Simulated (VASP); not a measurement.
Crystal: TaSe2.

```
Ta Se
1.0
     3.50985    0.00000    0.00000
    -1.75492    3.03962    0.00000
     0.00000    0.00000    6.59960
Ta Se
1 2
Direct
  0.00000 0.00000 0.00000
  0.33333 0.66667 0.24661
  0.66667 0.33333 0.75339
```

The cell is a database's computed one.

| Item | Value |
| --- | --- |
| Program | VASP 6.6.1 |
| Task | relaxation of cell and atoms |
| Functional | PBE |
| Potentials or basis | VASP PAW PBE potentials, release 64 (Ta_pv, Se) |
| Cutoff | 600 eV |
| k mesh | 9 × 9 × 4 |
| Occupations | fermi-dirac, width 0.05 eV |
| Spin | no spin polarisation |

At the start: pressure 1.4 GPa; volume 23.47 Å³/atom.

Q: How do energy, volume and symmetry change on relaxing?

A: Over 25 steps the energy falls by 4.2 meV/atom and the volume is 24.19 Å³/atom (+3.1 %); space group P-3m1 (No. 164, to 0.05 Å).

The path:
```
step  energy change (eV)  largest force (eV/Å)  pressure (GPa)  volume (Å³)
   1              0.0000                0.3320            1.45        70.41
   2              0.0064                0.4095           -2.65        72.59
   3             -0.0083                0.0045           -0.38        71.33
   4             -0.0108                0.0160           -0.13        71.02
   5             -0.0112                0.0287            0.04        70.80
   6             -0.0112                0.0278            0.03        70.81
   7             -0.0112                0.0271            0.01        70.83
   8             -0.0113                0.0169            0.06        70.85
   9             -0.0114                0.0132            0.22        70.91
  10             -0.0114                0.0262            0.28        70.94
  11             -0.0114                0.0260            0.30        70.95
  12             -0.0115                0.0257            0.27        70.98
  13             -0.0116                0.0251            0.26        71.04
  14             -0.0117                0.0240            0.24        71.16
  15             -0.0119                0.0213            0.19        71.39
  16             -0.0123                0.0170            0.08        71.86
  17             -0.0124                0.0095           -0.10        72.81
  18             -0.0124                0.0119           -0.07        72.57
  19             -0.0124                0.0156            0.01        72.21
  20             -0.0124                0.0140            0.00        72.39
  21             -0.0124                0.0130           -0.03        72.49
  22             -0.0124                0.0126           -0.04        72.52
  23             -0.0125                0.0077           -0.04        72.54
  24             -0.0126                0.0066           -0.03        72.59
  25             -0.0126                0.0034            0.03        72.56
```

Final structure:
```xyz
3
Lattice="3.4943 0.0000 0.0000 -1.7472 3.0262 0.0000 0.0000 0.0000 6.8621" Properties=species:S:1:pos:R:3 pbc="T T T"
Ta    0.0000    0.0000    0.0000
Se    0.0000    2.0175    1.6605
Se    1.7472    1.0087    5.2017
```

Caveat: this functional lacks dispersion, which binds the layers, so the pressure and a relaxed spacing across them are unreliable.

The PBE cell relaxation behind this (3 atoms in its input) took 4.6 min of wall time on one MPI rank of Intel Xeon 6975P-C (Granite Rapids). The command was `mpirun -np 1 vasp_std > vasp.out`. The host was shared with other jobs.
